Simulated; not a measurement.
**InP: energy along a strain**

InP, P6_3mc, a = 4.207 Å, c = 6.902 Å. This isn't the usual stable structure of the compound. The program: PBE, PAW, 420 eV, Γ-centred 9×9×6 mesh on 4 atoms, Gaussian smearing 0.05 eV; no spin polarisation. Cell vectors (Å): 4.207 0.000 0.000; -2.104 3.644 0.000; 0.000 0.000 6.902. The cell is strained by x per cent times the pattern (0 0 0 0 1 0) in the order xx yy zz yz xz xy (engineering shears), with fractional coordinates held. y is the free energy over the start, V0 = 26.454 Å³/atom. Symmetry makes y even in x.

| x (%) | y (meV/atom) |
| --- | --- |
| -4.00 | ? |
| -2.00 | 1.11 |
| 0.00 | 0.00 |
| 1.00 | 0.28 |
| 3.00 | 2.51 |
| 3.50 | 3.41 |

Q: Fit y = c2 x² + c4 x⁴ to the other rows, get the stiffness along the pattern, and predict the missing energy.

A: Least squares on the rows shown. y = 0.2784 x² + 5.685×10⁻⁶ x⁴. The clamped-ion stiffness p·C·p = 2 × 2.784 eV × 160.2 / 26.454 Å³ = 34 GPa, which is C55 in these axes. At x = -4.00 the fit asked for gives 4.46 meV/atom. The run gave 4.45 meV/atom, so the fit is 0.01 meV/atom too high, a small miss on the scale of the series.

Cost: 6 runs of about 2.6 core-minutes in all, on Arm Neoverse V2 (shared hosts).